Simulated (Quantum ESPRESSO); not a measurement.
Input of a Quantum ESPRESSO 7.5 run:

run.py

```python
import numpy as np
from ase.calculators.espresso import Espresso, EspressoProfile
import spglib
from ase import Atoms
from ase.io import read

atoms = read('TiTeSe.cif')
cell, pos, num = spglib.standardize_cell((atoms.cell[:], atoms.get_scaled_positions(), atoms.numbers), to_primitive=True, symprec=1e-4)
atoms = Atoms(numbers=num, cell=cell, scaled_positions=pos, pbc=True)

input_data = {
    'control': {'calculation': 'scf', 'prefix': 'pwscf', 'outdir': './tmp', 'tprnfor': True, 'tstress': True, 'disk_io': 'nowf'},
    'system': {'ecutwfc': 45.0, 'ecutrho': 360.0, 'nbnd': 19, 'occupations': 'smearing', 'smearing': 'fd', 'degauss': 0.00367493},
    'electrons': {'conv_thr': 6e-10, 'electron_maxstep': 120, 'mixing_beta': 0.5},
}
pseudopotentials = {'Se': 'se_pbesol_v1.uspp.F.UPF', 'Ti': 'ti_pbesol_v1.4.uspp.F.UPF', 'Te': 'te_pbesol_v1.uspp.F.UPF'}
profile = EspressoProfile(command='mpirun -n 2 pw.x -nk 2', pseudo_dir='pseudo')
dft = Espresso(profile=profile, input_data=input_data, pseudopotentials=pseudopotentials, kpts=(8, 8, 4), koffset=(0, 0, 0))
atoms.calc = dft

print(f'energy {atoms.get_potential_energy():.8f} eV')
print('forces (eV/A)')
print(np.round(atoms.get_forces(), 6))
print('stress (eV/A^3, Voigt)')
print(np.round(atoms.get_stress(), 8))
print(f'Fermi level {dft.get_fermi_level():.4f} eV')
```

The input TiTeSe.cif:

```cif
data_TiTeSe
_cell_length_a 3.68512791
_cell_length_b 3.68512791
_cell_length_c 6.63475060
_cell_angle_alpha 90.00000000
_cell_angle_beta 90.00000000
_cell_angle_gamma 120.00000000
_space_group_name_H-M_alt 'P3m1'
_space_group_name_Hall 'P 3 -2"'
_space_group_IT_number 156
loop_
_space_group_symop_operation_xyz
'x,y,z'
'-y,x-y,z'
'-x+y,-x,z'
'-y,-x,z'
'-x+y,y,z'
'x,x-y,z'
loop_
_atom_site_label
_atom_site_type_symbol
_atom_site_symmetry_multiplicity
_atom_site_Wyckoff_symbol
_atom_site_fract_x
_atom_site_fract_y
_atom_site_fract_z
_atom_site_occupancy
Te1 Te 1 c 0.6666666667 0.3333333333 0.2516679400 1
Se1 Se 1 b 0.3333333333 0.6666666667 0.7696176800 1
Ti1 Ti 1 a 0.0000000000 0.0000000000 0.9787153900 1
```

Potentials or basis: GBRV 1.5 PBEsol.

Run with:

```sh
$ OMP_NUM_THREADS=1 python run.py
```

(1) Predict the band gap on the k mesh.

(2) What does it give for the pressure?

(3) Estimate the largest force.

Answers

(1) none (metal or under the smearing width).

(2) -2.6 GPa.

(3) 0.091 eV/Å.

Caveat: this functional lacks dispersion, which binds the layers, so the pressure and a relaxed spacing across them are unreliable.

Cost: the PBEsol single point behind this (3 atoms in its input) needed 32 s of wall time on 2 MPI ranks of Arm Neoverse V1. The host was shared with other jobs, which can slow a run.
